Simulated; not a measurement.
Crystal: GaAs.

```xyz
2
Lattice="-2.4781 2.6317 1.4848 2.4781 -2.6317 1.4848 2.4781 2.6317 -1.4848" Properties=species:S:1:pos:R:3 pbc="T T T"
As    0.0000    0.0000    2.8284
Ga    0.0000    2.6317    0.3031
```

Measurements of this composition are mostly on another form, of space group No. 216.

Program: an electronic-structure code. Alike in all runs: potentials or basis built-in PAW; cell as given; cutoff (eV) 420.

Order these runs on this cell by their pressure, lowest first.
A. level PBE; spin off; k mesh 10 × 10 × 10; smearing gaussian 0.011 eV
B. level PBEsol; spin off; k mesh 10 × 10 × 10; smearing fermi-dirac 0.05 eV; points for each segment of the path 14
C. level LDA; spin SOC, no magnetisation; k mesh 7 × 7 × 7; smearing fermi-dirac 0.05 eV; points for each segment of the path 14

C (-5.5 GPa), B (-3.8 GPa), A (-0.1 GPa).

Caveats: the PAW data sets come from PBE, with cores solved anew for the run's functional, which leaves a small shift of forces and pressure (some runs).

Wall time of the runs with 2 atoms in the input: PBE single point, 6.8 s; PBEsol band structure, 12 s; LDA band structure with spin-orbit coupling, 26 s. They ran on 2 threads of Arm Neoverse V1. Each time covers all that its run computed. The hosts were shared, so the times are rough. The program was a development build.
